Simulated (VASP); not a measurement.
HfSeS: single point with PBEsol

Crystal: HfSeS.

```
Hf Se S
1.0
     3.90812    0.00000    0.00000
    -1.95406    3.38453    0.00000
     0.00000    0.00000    5.63799
Hf Se S
1 1 1
Direct
  0.66667 0.33333 0.98812
  0.00000 0.00000 0.24248
  0.33333 0.66667 0.76939
```

The cell comes from a database or a generator and needn't be the stable form of this composition.

```
Program                : VASP 6.6.1
Task                   : single point
Functional             : PBEsol
Potentials or basis    : VASP PAW PBE potentials, release 64 (Hf_pv, Se, S)
Cutoff                 : 520 eV
k mesh                 : 9 × 9 × 6
Occupations            : gaussian, width 0.05 eV
Spin                   : no spin polarisation
Dipole correction      : no
Further INCAR settings : ALGO = Normal; EDIFF = 1e-06; NBANDS = 18
```

```
Pressure               : -3.5 GPa
Largest force          : 0.553 eV/Å
Band gap on the k mesh : 0.86 eV, indirect (least direct gap 1.12 eV)
```

Forces in eV/Å, atoms in the order of the input:
```
Hf   0.000  0.000 -0.352
Se   0.000  0.000  0.553
S    0.000  0.000 -0.201
```

Stress tensor (GPa, compression positive):
```
-6.77  0.00  0.00
 0.00 -6.77  0.00
 0.00  0.00  2.97
```

Levels at points of the mesh, in eV from the valence-band top:
```
           k point  band 8  band 9  band 10  band 11  band 12  band 13  band 14  band 15
(0.00, 0.00, 0.00)   -3.66   -0.59    -0.59     0.00     1.12     1.12     1.98     4.27
(0.00, 0.00, 0.50)   -3.57   -1.98    -0.77    -0.77     1.05     1.05     1.96     5.20
```

It took 75 s on 1 thread of AMD EPYC 7R13 Processor (Zen 3) (shared host), peak memory 0.22 GiB.

Caveat: the PAW data sets were made with another functional, which shifts forces and pressure a little; spin-orbit coupling is left out, which moves the levels of the heavy elements; an odd mesh through Γ misses points on the zone boundary, where band edges often lie; this functional lacks dispersion, which binds the layers, so the pressure and a relaxed spacing across them are unreliable.
